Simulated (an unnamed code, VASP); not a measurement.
This is a calculation of LiO for VASP 6.6.1.

The input INCAR:

```
SYSTEM = LiO
PREC = Accurate
ENCUT = 520
EDIFF = 1E-7
ISMEAR = -1
SIGMA = 0.05
LREAL = .False.
LASPH = .True.
NELM = 80
ALGO = Normal
ISIF = 2
LWAVE = .False.
LCHARG = .True.
GGA = PE
LELF = .True.
LVHAR = .True.
NBANDS = 12
```

The input KPOINTS:

```
regular mesh
0
Gamma
  10 10 12
  0 0 0
```

The input POSCAR:

```
LiO
1.0
    2.6716060000      0.0000000000      0.0000000000
    0.0000000000      2.6716060000      0.0000000000
    0.0000000000      0.0000000000      2.1318820000
O Li
1 1
Direct
    0.5025760000      0.4870040000      0.4942330000
    0.0144600000      0.0163860000     -0.0179770000
```

Potentials or basis: VASP PAW PBE potentials, release 64 (O, Li_sv).

Launch:

```sh
$ cat potpaw_PBE.64/O/POTCAR potpaw_PBE.64/Li_sv/POTCAR > POTCAR
$ mpirun -np 1 vasp_std > vasp.out
```

Q: Set up the same calculation for the unnamed code. Potentials there: unnamed-code PAW.

A: As run (the cutoff follows the program's own potentials):

The input input.yaml:

```yaml
crystal:
  lattice:
    - [2.671606, 0.0, 0.0]
    - [0.0, 2.671606, 0.0]
    - [0.0, 0.0, 2.131882]
  atoms:
    - { symbol: O, position: [0.502576, 0.487004, 0.494233] }
    - { symbol: Li, position: [0.01446, 0.016386, -0.017977] }
hamiltonian:
  xc: pbe
  pseudopotentials: { kind: paw }
kpoints:
  mp_grid: { grid: [10, 10, 12] }
scf:
  occupations: { method: fermi_dirac, width: 0.05 }
output:
  forces: true
  stress: true
  eigenvalues: true
```

Potentials or basis: unnamed-code PAW.

Run with:

```console
$ dft run input.yaml --threads 2 --pin off --max-ram 5120MiB --backend cpu --events-out ev --progress --plain --runs-dir out
```

Both were run:

|  | VASP | unnamed code | unnamed code less VASP |
| --- | --- | --- | --- |
| gap on the k mesh at the Fermi level (eV) | none | none | - |
| rms of the force components (eV/Å) | 0.074 | 0.072 | -0.0017 |

Atom by atom the forces differ by 0.002 eV/Å (rms over components). A gap of «none» marks a metal or a gap that the smearing closes. The functional is the same, so the differences come from potentials, cutoffs and numerics.

Caveats: an odd number of electrons without spin polarisation forces a metal; a magnetic or distorted state may lie lower.

How long it took:

|  | VASP | unnamed code |
| --- | --- | --- |
| wall time | not given | 2.5 s |
| run on | 1 core | 2 threads |
| processor | AMD EPYC 7R43 (Zen 3) | Intel Xeon 6975P-C (Granite Rapids) |
| launch command | `mpirun -np 1 vasp_std > vasp.out` | `dft run input.yaml --threads 2 --pin off --max-ram 5120MiB --backend cpu --events-out ev --progress --plain --runs-dir out` |

Each time is that of a single run on a host shared with other jobs, which can slow it. A run may also have computed things that aren't shown. The unnamed code was a development build.
